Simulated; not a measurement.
The system is CuO.

```
CELL_PARAMETERS angstrom
2.34185 -1.71130 0.00000
-1.49182 -1.71130 -5.05787
2.34185 5.13390 0.00000
ATOMIC_POSITIONS crystal
Cu 0.32133 0.95658 0.29054
Cu 0.67867 0.04342 0.70946
Cu 0.32256 0.52186 0.68365
Cu 0.67744 0.47814 0.31635
O 0.41767 0.70732 0.00990
O 0.41393 0.79268 0.65850
O 0.22494 0.34817 0.07342
O 0.94346 0.15183 0.25818
```

| Property | Result |
| --- | --- |
| Program | unnamed code |
| Task | relaxation of cell and atoms |
| Functional | PBE |
| Potentials or basis | built-in PAW |
| Cutoff | 420 eV (not typed: the program's choice for these potentials) |
| k mesh | 9 × 5 × 5 |
| Occupations | fermi-dirac, width 0.05 eV |
| Spin | no spin polarisation |
| Hubbard terms | Cu d U = 4.5 eV |

At the start: volume 10.13 Å³/atom.

How do energy, volume and symmetry change on relaxing?

It ends after 38 steps and the volume is 11.38 Å³/atom (+12.3 %); space group P4_2/mmc (No. 131, to 0.05 Å).

Step by step:
| step | energy change (eV) | largest force (eV/Å) | volume (Å³) |
| --- | --- | --- | --- |
| 1 | 0.0000 | 17.0479 | 81.08 |
| 2 | -3.9245 | 8.2049 | 88.62 |
| 3 | -6.7965 | 2.5542 | 92.56 |
| 4 | -7.8082 | 1.2175 | 93.18 |
| 5 | -8.3880 | 0.8155 | 93.49 |
| 6 | -8.8901 | 1.5361 | 92.45 |
| 7 | -9.4696 | 2.7293 | 90.90 |
| 8 | -9.8936 | 1.5948 | 88.76 |
| 9 | -10.2292 | 1.4332 | 84.96 |
| 10 | -10.8259 | 0.5642 | 84.79 |
| 11 | -11.0096 | 0.3424 | 86.36 |
| 12 | -11.1667 | 0.4117 | 86.56 |
| 13 | -11.3804 | 0.5559 | 86.28 |
| 14 | -11.4477 | 1.0779 | 86.23 |
| 15 | -11.5646 | 0.0974 | 86.48 |
| 16 | -11.5691 | 0.0161 | 86.43 |
| 17 | -11.5688 | 0.0030 | 86.58 |
| 18 | -11.5689 | 0.0018 | 86.57 |
| 19 | -11.5690 | 0.0002 | 86.57 |
| 20 | -11.6758 | 0.0032 | 86.57 |
| 21 | -11.7305 | 0.1171 | 88.50 |
| 22 | -11.7481 | 0.0200 | 89.60 |
| 23 | -11.7496 | 0.0027 | 89.50 |
| 24 | -11.7496 | 0.0031 | 89.50 |
| 25 | -11.7946 | 0.0025 | 89.50 |
| 26 | -11.8122 | 0.0142 | 90.14 |
| 27 | -11.8160 | 0.0178 | 90.83 |
| 28 | -11.8175 | 0.0109 | 90.57 |
| 29 | -11.8173 | 0.0022 | 90.63 |
| 30 | -11.8329 | 0.0021 | 90.63 |
| 31 | -11.8377 | 0.0018 | 90.88 |
| 32 | -11.8380 | 0.0009 | 90.97 |
| 33 | -11.8380 | 0.0002 | 90.97 |
| 34 | -11.8418 | 0.0003 | 90.97 |
| 35 | -11.8428 | 0.0011 | 91.03 |
| 36 | -11.8435 | 0.0013 | 91.03 |
| 37 | -11.8437 | 0.0014 | 91.06 |
| 38 | -11.8439 | 0.0015 | 91.06 |

Final structure:
```
Cu O
1.0
     2.48623   -1.48739    0.62594
    -2.92046   -1.46655   -5.75270
     2.99588    5.15962    0.21144
Cu O
4 4
Direct
  0.25000 0.00000 0.25000
  0.75000 0.00000 0.75000
  0.25000 0.50000 0.75000
  0.75000 0.50000 0.25000
  0.62393 0.87509 0.99970
  0.37607 0.62492 0.50031
  0.12394 0.37508 0.99969
  0.87606 0.12491 0.50030
```

Caveat: the electronic state changed during the relaxation; the plane-wave basis is chosen anew once the cell has moved, so the energies of steps on either side of that aren't comparable; the pressure holds a Pulay correction of +0.6 GPa for the finite cutoff; the volume moved by +12 % from the deposited cell, more than functionals usually miss; the run has no spin polarisation; U without spin polarisation on a metal has little footing.

Timing: the PBE+U cell relaxation behind this (8 atoms in its input) took 21 min (wall time) on 4 threads of AMD EPYC 7R43 (Zen 3), with a peak memory of 1.1 GiB. The command was `dft run input.yaml --threads 4 --pin off --max-ram 11264MiB --backend cpu --events-out ev --progress --plain --runs-dir out`. The host was shared, so the time is rough. The program was a development build.
